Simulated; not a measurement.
# CuCl2: the effect of functional

Crystal: CuCl2.

```
CELL_PARAMETERS angstrom
-2.26979 2.26979 6.90533
2.26979 -2.26979 6.90533
2.26979 2.26979 -6.90533
ATOMIC_POSITIONS crystal
Cu 0.00000 0.00000 0.00000
Cl 0.00000 0.50000 0.50000
Cl 0.50000 0.00000 0.50000
```

Measurements of this composition are mostly on another form, of space group No. 12.

The cell isn't the ideal one: volume scaled by 1.02.

Alike in all runs:

- Program: an electronic-structure code
- Task: single point
- Potentials or basis: built-in PAW
- k mesh: 8 × 8 × 8
- Occupations: fermi-dirac, width 0.05 eV
- Spin: no spin polarisation

```csv
functional,cutoff,pressure (GPa)
LDA,420 eV (not typed: the program's choice for these potentials),-2.2
PBEsol,420 eV (not typed: the program's choice for these potentials),?
r2SCAN,500 eV (not typed: the program's choice for these potentials),-0.7
```

Q: What does the run with functional PBEsol give?

A: Pressure -1.3 GPa.

Caveats: an odd number of electrons without spin polarisation forces a metal; a magnetic or distorted state may lie lower; the run has no spin polarisation; the PAW data sets come from PBE, with cores solved anew for the run's functional, which leaves a small shift of forces and pressure.

Wall-clock times with 3 atoms in the input: LDA single point, 9.2 s; PBEsol single point, 12 s; r2SCAN single point, 28 s. They ran on one thread of Intel Xeon at 2.3 GHz. This isn't a like-for-like benchmark. The hosts were shared, so the times are rough. The program was a development build.
